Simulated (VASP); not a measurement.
A run of VASP 6.6.1 is set up as follows.

INCAR

```
SYSTEM = AlPt3
ALGO = Fast
EDIFF = 1E-7
EDIFFG = -0.001
ENCUT = 600
GGA = PS
IBRION = 2
ISIF = 3
ISMEAR = -1
LASPH = .True.
LCHARG = .False.
LREAL = .False.
LWAVE = .False.
NELM = 100
NSW = 80
PREC = Accurate
SIGMA = 0.15
```

KPOINTS

```
k-points
0
Gamma
  12 12 12
  0 0 0
```

POSCAR

```
AlPt3
1.0
    3.8739918259      0.0000000000      0.0000000000
    0.0000000000      3.8739918259      0.0000000000
    0.0000000000      0.0000000000      3.8739918259
Al Pt
1 3
Direct
    0.0000000000      0.0000000000      0.0000000000
    0.0000000000      0.5000000000      0.5000000000
    0.5000000000      0.5000000000      0.0000000000
    0.5000000000      0.0000000000      0.5000000000
```

Potentials or basis: VASP PAW PBE potentials, release 64 (Al, Pt).

Run with:

```console
$ cat potpaw_PBE.64/Al/POTCAR potpaw_PBE.64/Pt/POTCAR > POTCAR
$ mpirun -np 1 vasp_std > vasp.out
```

Question: Predict the band gap on the k mesh.

Answer: None (metal or under the smearing width).

Question: What does it give for the relaxed cell?

Answer: a = 3.875 Å, b = 3.875 Å, c = 3.875 Å, α = 90.00°, β = 90.00°, γ = 90.00°.

Question: What does it give for the relaxed volume?

Answer: 14.54 Å³/atom.

Final structure:
```yaml
crystal:
  lattice:
    - [3.87469, 0.00000, 0.00000]
    - [0.00000, 3.87469, 0.00000]
    - [0.00000, 0.00000, 3.87469]
  atoms:
    - { symbol: Al, position: [0.00000, 0.00000, 0.00000] }
    - { symbol: Pt, position: [0.00000, 0.50000, 0.50000] }
    - { symbol: Pt, position: [0.50000, 0.50000, 0.00000] }
    - { symbol: Pt, position: [0.50000, 0.00000, 0.50000] }
```

Caveat: the PAW data sets were made with another functional, which shifts forces and pressure a little. The run has no spin-orbit coupling, so splittings on Pt are missing.

Time and hardware: the PBEsol cell relaxation behind this (4 atoms in its input) needed 68 s on one MPI rank of Intel Xeon 6975P-C (Granite Rapids). The host was shared with other jobs, which can slow a run.
